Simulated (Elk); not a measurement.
Input of an Elk 11.2.3 (patched build) run:

elk.in

```
tasks
  0
  21

xctype
  100 208 12

rgkmax
  8.0

gmaxvr
  14.0

lmaxapw
  10

lmaxo
  10

nrmtscf
  1.5

nempty
  8

epsengy
  1e-05

maxscl
  120

stype
  3

swidth
  0.001837466

mixtype
  1

beta0
  0.15

metagga
  .true.

plot1d
  8 80
  0.0 0.0 0.0
  0.5 0.0 0.0
  0.3333333333 0.3333333333 0.0
  0.0 0.0 0.0
  0.0 0.0 0.5
  0.5 0.0 0.5
  0.3333333333 0.3333333333 0.5
  0.0 0.0 0.5

sppath
  './'

avec
  7.17717982133 0.00000000000 0.00000000000
  -3.58858991066 6.21562005285 0.00000000000
  0.00000000000 0.00000000000 11.70118416368

atoms
  2
  'Zr.in'
  1
  0.0000000000 0.0000000000 0.0000000000   0.000 0.000 0.000
  'Se.in'
  2
  0.6666666667 0.3333333333 0.7500000000   0.000 0.000 0.000
  0.3333333333 0.6666666667 0.2500000000   0.000 0.000 0.000

ngridk
  8 8 5
```

File Zr.in:

```
 'Zr'                                       : spsymb
 'zirconium'                                : spname
  -40.0000                                  : spzn
   166291.1793                              : spmass
  0.316228E-06    2.4700    45.9575    600    : rminsp, rmt, rmaxsp, nrmt
  14                                        : nstsp
   1   0   1   2.00000  T                   : nsp, lsp, ksp, occsp, spcore
   2   0   1   2.00000  T
   2   1   1   2.00000  T
   2   1   2   4.00000  T
   3   0   1   2.00000  T
   3   1   1   2.00000  T
   3   1   2   4.00000  T
   3   2   2   4.00000  T
   3   2   3   6.00000  T
   4   0   1   2.00000  F
   4   1   1   2.00000  F
   4   1   2   4.00000  F
   4   2   2   2.00000  F
   5   0   1   2.00000  F
   1                                        : apword
    0.1500   0  F                           : apwe0, apwdm, apwve
   0                                        : nlx
   5                                        : nlorb
   0   2                                    : lorbl, lorbord
    0.1500   0  F                           : lorbe0, lorbdm, lorbve
    0.1500   1  F
   1   2                                    : lorbl, lorbord
    0.1500   0  F                           : lorbe0, lorbdm, lorbve
    0.1500   1  F
   2   2                                    : lorbl, lorbord
    0.1500   0  F                           : lorbe0, lorbdm, lorbve
    0.1500   1  F
   0   2                                    : lorbl, lorbord
    0.1500   0  F                           : lorbe0, lorbdm, lorbve
   -2.0002   0  T
   1   2                                    : lorbl, lorbord
    0.1500   0  F                           : lorbe0, lorbdm, lorbve
   -1.1708   0  T
```

File Se.in:

```
 'Se'                                       : spsymb
 'selenium'                                 : spname
  -34.0000                                  : spzn
   143935.2749                              : spmass
  0.342997E-06    2.2800    37.1314    500    : rminsp, rmt, rmaxsp, nrmt
  12                                        : nstsp
   1   0   1   2.00000  T                   : nsp, lsp, ksp, occsp, spcore
   2   0   1   2.00000  T
   2   1   1   2.00000  T
   2   1   2   4.00000  T
   3   0   1   2.00000  T
   3   1   1   2.00000  T
   3   1   2   4.00000  T
   3   2   2   4.00000  F
   3   2   3   6.00000  F
   4   0   1   2.00000  F
   4   1   1   2.00000  F
   4   1   2   2.00000  F
   1                                        : apword
    0.1500   0  F                           : apwe0, apwdm, apwve
   0                                        : nlx
   5                                        : nlorb
   0   2                                    : lorbl, lorbord
    0.1500   0  F                           : lorbe0, lorbdm, lorbve
    0.1500   1  F
   1   2                                    : lorbl, lorbord
    0.1500   0  F                           : lorbe0, lorbdm, lorbve
    0.1500   1  F
   2   2                                    : lorbl, lorbord
    0.1500   0  F                           : lorbe0, lorbdm, lorbve
    0.1500   1  F
   2   2                                    : lorbl, lorbord
    0.1500   0  F                           : lorbe0, lorbdm, lorbve
   -1.9444   0  T
   0   2                                    : lorbl, lorbord
    0.1500   0  F                           : lorbe0, lorbdm, lorbve
   -0.6402   0  T
```

Potentials or basis: APW+lo.

Launch:

```sh
$ OMP_NUM_THREADS=8 elk
```

**Question.** Estimate the band gap along the path.

**Answer.** 0.79 eV, indirect (least direct gap 1.40 eV).

**Question.** What does it give for the band gap on the k mesh?

**Answer.** 0.82 eV, indirect (least direct gap 1.40 eV).

Levels at the corners of the path, in eV from the valence-band top:
```tsv
point	band 20	band 21	band 22	band 23	band 24	band 25
Γ	-0.10	-0.10	0.00	1.40	1.40	2.00
M	-2.53	-2.01	-1.35	0.96	2.83	3.21
K	-2.21	-2.21	-1.70	2.10	2.90	2.90
Γ	-0.10	-0.10	0.00	1.40	1.40	2.00
A	-1.88	-0.25	-0.25	1.37	1.37	2.40
L	-2.46	-1.07	-0.94	0.79	2.81	3.19
H	-2.24	-2.01	-2.01	2.16	2.59	2.59
A	-1.88	-0.25	-0.25	1.37	1.37	2.40
```

Caveat: this is a model potential without an energy functional, so only levels have meaning; some core charge leaks from the spheres.

**What was measured.**

From “Stress-Tuned Optical Transitions in Layered 1T-MX2 (M= Hf, Zr, Sn; X= S, Se) Crystals”, 2022, arxiv:2210.12074, for a bulk crystal of ZrSe2: band gap 1.2 eV (indirect).

Against the measured gap of ZrSe2, 1.2 eV (indirect; quoted in “Stress-Tuned Optical Transitions in Layered 1T-MX2 (M= Hf, Zr, Sn; X= S, Se) Crystals”, 2022, arxiv:2210.12074), the calculated 0.79 eV is off by -0.41 eV. Spin-orbit coupling on Se, Zr is left out. The value is that of TB-mBJ, without temperature or zero-point motion.

The TB-mBJ band structure behind this (3 atoms in its input) needed 4.2 min of wall time on 8 threads of Intel Xeon Platinum 8259CL (Skylake/Cascade Lake). The host was shared with other jobs.
